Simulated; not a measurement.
# Li3Hg: the cost of one run

Method: DFT PBEsol, scalar-relativistic, plane waves, PAW.

5 further runs of the same task are left out: 2 that didn't finish, 3 set aside as unsound or not needed. Runs told in other sessions of the task aren't counted.

### 1 Starting point

It takes space group Fm-3m (No. 225, cubic). The conventional cell has a = 6.561 Å, b = 6.561 Å, c = 6.561 Å, α = 90.00°, β = 90.00°, γ = 90.00°. Around Li (site symmetry -43m) lie 4 Li at 2.84 Å and 4 Hg at 2.84 Å. Li (site symmetry m-3m) is surrounded by 8 Li at 2.84 Å. Hg (site symmetry m-3m) is surrounded by 8 Li at 2.84 Å.

Structure file:

```cif
data_structure
_symmetry_space_group_name_H-M 'P 1'
_symmetry_Int_Tables_number 1
_cell_length_a 4.6393
_cell_length_b 4.6393
_cell_length_c 4.6393
_cell_angle_alpha 60.000
_cell_angle_beta 60.000
_cell_angle_gamma 60.000
_cell_volume 70.61
loop_
_atom_site_label
_atom_site_type_symbol
_atom_site_fract_x
_atom_site_fract_y
_atom_site_fract_z
_atom_site_occupancy
Li1 Li 0.25000 0.25000 0.25000 1
Li2 Li 0.75000 0.75000 0.75000 1
Li3 Li 0.50000 0.50000 0.50000 1
Hg1 Hg 0.00000 0.00000 0.00000 1
```

The cell is the deposited one, not relaxed. An earlier run on this cell at PBEsol gave -1.30 GPa at 17.652 Å³/atom (10×10×10 mesh), no gap.

### 2 Bands on a fine mesh, Fermi surface

Input file input.yaml:

```yaml
crystal:
  lattice:
    - [0.0, 3.2805002459, 3.2805002459]
    - [3.2805002459, 0.0, 3.2805002459]
    - [3.2805002459, 3.2805002459, 0.0]
  atoms:
    - { symbol: Li, position: [0.25, 0.25, 0.25] }
    - { symbol: Li, position: [0.75, 0.75, 0.75] }
    - { symbol: Li, position: [0.5, 0.5, 0.5] }
    - { symbol: Hg, position: [0.0, 0.0, 0.0] }
basis:
  ecutwfc: 420
  ecutrho_ratio: 4
kpoints:
  mp_grid: { grid: [10, 10, 10] }
hamiltonian:
  xc: pbesol
scf:
  occupations: { method: gaussian, width: 0.05 }
output:
  forces: true
  stress: true
  eigenvalues: true
  eigenstates:
    nscf_kmesh: { grid: [12, 12, 12] }
    de_dk: true
    e_range: [-2.5, 2.5]
  write_density: true
  write_potential: true
  elf: true
  volumetric_format: npy
```

Launch:

```bash
> dft run input.yaml --threads 4 --pin off --max-ram 9216MiB --backend cpu --events-out ev --progress --plain --runs-dir out
```

Q: Estimate wall time and peak memory on 4 threads of Intel Xeon 6975P-C (Granite Rapids), shared host.

About 1.2 s, with a peak of 0.44 GiB.
